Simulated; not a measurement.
**Field gradients of ZrP2O7 from run to run**

Cell of run 1: an entry of the Crystallography Open Database (COD), ions relaxed with PBE at fixed cell.

```
Zr P O
1.0
     8.24500    0.00000    0.00000
     0.00000    8.24500    0.00000
     0.00000    0.00000    8.24500
Zr P O
4 8 28
Direct
  0.00000 0.00000 0.00000
  0.50000 0.00000 0.50000
  0.50000 0.50000 0.00000
  0.00000 0.50000 0.50000
  0.38951 0.38951 0.38951
  0.11049 0.61049 0.88951
  0.88951 0.11049 0.61049
  0.61049 0.88951 0.11049
  0.61049 0.61049 0.61049
  0.88951 0.38951 0.11049
  0.11049 0.88951 0.38951
  0.38951 0.11049 0.88951
  0.21835 0.40086 0.45053
  0.28165 0.59914 0.95053
  0.71835 0.09914 0.54947
  0.78165 0.90086 0.04947
  0.78165 0.59914 0.54947
  0.71835 0.40086 0.04947
  0.28165 0.90086 0.45053
  0.21835 0.09914 0.95053
  0.45053 0.21835 0.40087
  0.04947 0.78165 0.90087
  0.95053 0.28165 0.59913
  0.54947 0.71835 0.09913
  0.54947 0.78165 0.59913
  0.95053 0.21835 0.09913
  0.04947 0.71835 0.40087
  0.45053 0.28165 0.90087
  0.40086 0.45053 0.21835
  0.09914 0.54947 0.71835
  0.90086 0.04947 0.78165
  0.59914 0.95053 0.28165
  0.59914 0.54947 0.78165
  0.90086 0.45053 0.28165
  0.09914 0.95053 0.21835
  0.40086 0.04947 0.71835
  0.50000 0.50000 0.50000
  0.00000 0.50000 0.00000
  0.00000 0.00000 0.50000
  0.50000 0.00000 0.00000
```

Sites (sets of like atoms) are named by element and the number of their first atom in this list.

All runs are DFT with the program (plane waves and PAW, scalar-relativistic unless spin–orbit coupling is named, Γ-centred meshes, Fermi–Dirac smearing where given) in this cell.

Run 1: PBE, atoms relaxed; 420 eV, 3×3×3 k-points, smearing 0.02 eV.
Run 2: r2SCAN, at the relaxed atoms; 500 eV, 3×3×3 k-points, smearing 0.02 eV.
Run 3: PBE, gradients read without the response of the cores, at the relaxed atoms; 420 eV, 3×3×3 k-points, smearing 0.02 eV.

| run | Zr V_zz (η) | P V_zz (η) | O13 V_zz (η) | O37 V_zz (η) |
| --- | --- | --- | --- | --- |
| 1 | -7.43 (0.00) | 5.54 (0.00) | 8.68 (0.08) | 15.88 (0.00) |
| 2 | ? | ? | ? | ? |
| 3 | -7.37 (0.00) | 5.58 (0.00) | 8.99 (0.08) | 16.36 (0.00) |

V_zz in 10²¹ V/m².

Task: Estimate the row of run 2.

Result: Zr: -7.62 (0.00); P: 5.77 (0.00); O13: 8.77 (0.09); O37: 16.11 (0.00). It lies nearest to run 1, from whose tensors on these sites it differs by 0.24 at most (largest principal value of the difference, on O37). Taken one at a time, the response of the cores moves the tensors on these sites by up to 0.49 (largest principal value of the change, on O37), the functional (r2SCAN with its higher cutoff) by 0.24 (O37).

Without spin–orbit coupling (the program notes it for Zr) the gradients can shift by some per cent, and by up to a factor of two, as the program warns. The database positions were far from equilibrium, so the relaxed structure may not be the compound's real one. In run 2 the atoms aren't at the calculated equilibrium (largest force 0.58 eV/Å). The cell isn't the equilibrium one in runs 1, 2, 3 (calculated pressure 13, 8, 13 GPa), and the entry's cell may itself be off.

Run times: 3 timed runs behind this (inputs of 40 atoms) needed 54 s to 6 min of wall time each, on one thread of Arm Neoverse V1. Launch command: `dft run input.yaml --threads 1 --pin off --max-ram 3072MiB --backend cpu --events-out ev --progress --plain --runs-dir out`. The hosts were shared, so the times are rough. The program was a development build.
